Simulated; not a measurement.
NiPt: the effect of functional

The system is NiPt.

```
Pt Ni
1.0
     1.34452    0.77626    4.20126
    -1.34452    0.77626    4.20126
     0.00000   -1.55251    4.20126
Pt Ni
1 1
Direct
  0.50000 0.50000 0.50000
  0.00000 0.00000 0.00000
```

The cell comes from a database or a generator and needn't be the stable form of this composition.

The cell isn't the ideal one: volume scaled by 0.98.

Alike in all runs:

| Item | Value |
| --- | --- |
| Program | unnamed code |
| Task | single point |
| Potentials or basis | built-in PAW |
| k mesh | 11 × 11 × 11 |
| Occupations | fermi-dirac, width 0.05 eV |
| Spin | collinear spin, ferromagnetic start |
| Starting moments | [0.0, 1.0] μB |

| functional | cutoff | pressure (GPa) | moment (μB) |
| --- | --- | --- | --- |
| LDA | 420 eV (not typed: the program's choice for these potentials) | -8.9 | 0.99 |
| PBEsol | 420 eV (not typed: the program's choice for these potentials) | ? | ? |
| r2SCAN | 500 eV (not typed: the program's choice for these potentials) | 4.1 | 1.11 |

Q: What does the run with functional PBEsol give?

A: Pressure -2.6 GPa; moment 1.02 μB.

Caveats: the PAW data sets come from PBE, with cores solved anew for the run's functional, which leaves a small shift of forces and pressure; the magnetic or orbital state may not be the lowest (some runs).

Wall-clock times with 2 atoms in the input: PBEsol single point, 16 s; LDA single point, 16 s; r2SCAN single point, 31 s. They ran on one thread of Intel Xeon at 2.3 GHz. Launch command: `dft run input.yaml --threads 1 --pin off --max-ram 3584MiB --backend cpu --events-out ev --progress --plain --runs-dir out`. The times give a sense of scale, and aren't a controlled comparison. The hosts were shared, and the program was a development build.
